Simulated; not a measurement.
A relaxation computed with an electronic-structure code, from input to last step.

```yaml
crystal:
  lattice:
    - [2.9209983212, 0.0, 0.0]
    - [0.0, 2.9209983212, 0.0]
    - [0.0, 0.0, 2.9209983212]
  atoms:
    - { symbol: Al, position: [0.0, 0.0, 0.0] }
    - { symbol: Mn, position: [0.5, 0.5, 0.5], spin: 1.88 }
basis:
  ecutwfc: 420
kpoints:
  mp_grid: { grid: [14, 14, 14] }
hamiltonian:
  xc: pbesol
scf:
  occupations: { method: gaussian, width: 0.1 }
output:
  forces: true
  stress: true
  eigenvalues: true
  populations: true
magnetization:
  spin_polarized: true
relax:
  adjacent_minimum: "off"
  f_tol: 0.01
  max_steps: 60
  cell: { stress_tol: 0.1 }
```

```bash
dft run input.yaml --threads 1 --pin off --max-ram 2560MiB --backend cpu --events-out ev --progress --plain --runs-dir out
```

Computed with DFT PBEsol, scalar-relativistic, plane waves, PAW.

Of 4 frames 3 are shown, positions in Å and forces in eV/Å; the SCF threshold varies from step to step. Steps run on the plane waves of an earlier cell, with a Pulay correction in the pressure. The basis is chosen afresh for the last frame, the zero of the energies, and at times for earlier ones too; energy and pressure step there, also at an unchanged geometry.

```xyz
2
Lattice="2.9210 0.0000 0.0000 0.0000 2.9210 0.0000 0.0000 0.0000 2.9210" Properties=species:S:1:pos:R:3:forces:R:3 pbc="T T T" step=1 free_energy_over_end_meV_per_atom=0.32 pressure_GPa=-1.17
Al    0.0000    0.0000    0.0000    0.0000    0.0000    0.0000
Mn    1.4605    1.4605    1.4605    0.0000    0.0000    0.0000
2
Lattice="2.9160 0.0000 0.0000 0.0000 2.9160 0.0000 0.0000 0.0000 2.9160" Properties=species:S:1:pos:R:3:forces:R:3 pbc="T T T" step=2 free_energy_over_end_meV_per_atom=0.01 pressure_GPa=-0.32
Al    0.0000    0.0000    0.0000    0.0000    0.0000    0.0000
Mn    1.4580    1.4580    1.4580    0.0000    0.0000    0.0000
2
Lattice="2.9141 0.0000 0.0000 0.0000 2.9141 0.0000 0.0000 0.0000 2.9141" Properties=species:S:1:pos:R:3:forces:R:3 pbc="T T T" step=4 free_energy_over_end_meV_per_atom=0.00 pressure_GPa=0.00
Al    0.0000    0.0000    0.0000    0.0000    0.0000    0.0000
Mn    1.4571    1.4571    1.4571    0.0000    0.0000    0.0000
```

It took 24 s on 1 thread of Arm Neoverse V1, on a shared host, peak memory 0.36 GiB.

Only parallel moments were tried here.